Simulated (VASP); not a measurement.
Write the native input for VASP 6.6.1 that does the following.

| Quantity | Value |
| --- | --- |
| Task | single point |
| Functional | PBE |
| Potentials or basis | VASP PAW PBE potentials, release 64 (Br, Ba_sv) |
| Cutoff | 520 eV |
| k mesh | 2 × 2 × 2 |
| Occupations | gaussian, width 0.1 eV |
| Spin | no spin polarisation |
| Dipole correction | no |
| Further INCAR settings | LREAL = Auto; ALGO = Fast; EDIFF = 1e-07; NBANDS = 110 |

The structure of Ba8Br15 (a cell with a defect) lies in POSCAR:

```
Ba8Br15
1.0
    8.1928120000      0.0000000000      0.0000000000
    0.0000000000      9.8123680000      0.0000000000
    0.0000000000      0.0000000000      9.8192970000
Br Ba
15 8
Direct
    0.0318476733      0.1251403331      0.8264638497
    0.4704361579      0.3760688551      0.3297904117
    0.5256401587      0.1251344222      0.6705729545
    0.9742575565      0.3750149811      0.1714777545
    0.1390351689      0.1251577601      0.4278348032
    0.3615789060      0.3784241480      0.9259636408
    0.6432967094      0.1251203583      0.0731958714
    0.8479763725      0.3808560788      0.5732273909
    0.0317997044      0.6251269826      0.8280299496
    0.4704615460      0.8741694156      0.3298177049
    0.8480342281      0.8694280524      0.5732592669
    0.9742089773      0.8752495830      0.1714748011
    0.1460278840      0.6251276960      0.4315066547
    0.3615729251      0.8718295115      0.9259440874
    0.6443326174      0.6251243329      0.0666818612
    0.2487698973      0.1251008931      0.1154108079
    0.2479090207      0.3739438839      0.6170185096
    0.7442118774      0.1251070078      0.3863141119
    0.7573784190      0.3728153082      0.8855901802
    0.2486208642      0.6251675437      0.1187074798
    0.2479405118      0.8763302599      0.6169727833
    0.7489658008      0.6251662188      0.3780082220
    0.7573625515      0.8774364149      0.8855881434
```

These files were run (other wordings do the same):

INCAR

```
PREC = Accurate
ENCUT = 520
EDIFF = 1E-7
ISMEAR = 0
SIGMA = 0.1
LREAL = Auto
LASPH = T
NELM = 100
ALGO = Fast
ISIF = 2
LWAVE = F
LCHARG = T
GGA = PE
LELF = T
LVHAR = T
NBANDS = 110
```

KPOINTS

```
Automatic mesh
0
Gamma
  2 2 2
```

Potentials or basis: VASP PAW PBE potentials, release 64 (Br, Ba_sv).

Launch:

```console
$ cat potpaw_PBE.64/Br/POTCAR potpaw_PBE.64/Ba_sv/POTCAR > POTCAR
$ mpirun -np 1 vasp_std > vasp.out
```

Results of the run:

```yaml
Pressure: 2.3 GPa
Largest_force: 0.038 eV/Å
Band_gap_on_the_k_mesh: none (metal or under the smearing width)
```

Caveat: the k mesh is coarse (spacing up to 0.38 Å⁻¹), so the values aren't converged; an odd number of electrons without spin polarisation forces a metal; a magnetic or distorted state may lie lower.

Run time: 17 min on 1 thread of Intel(R) Xeon(R) 6975P-C (Granite Rapids) (shared host), peak memory 1.1 GiB.
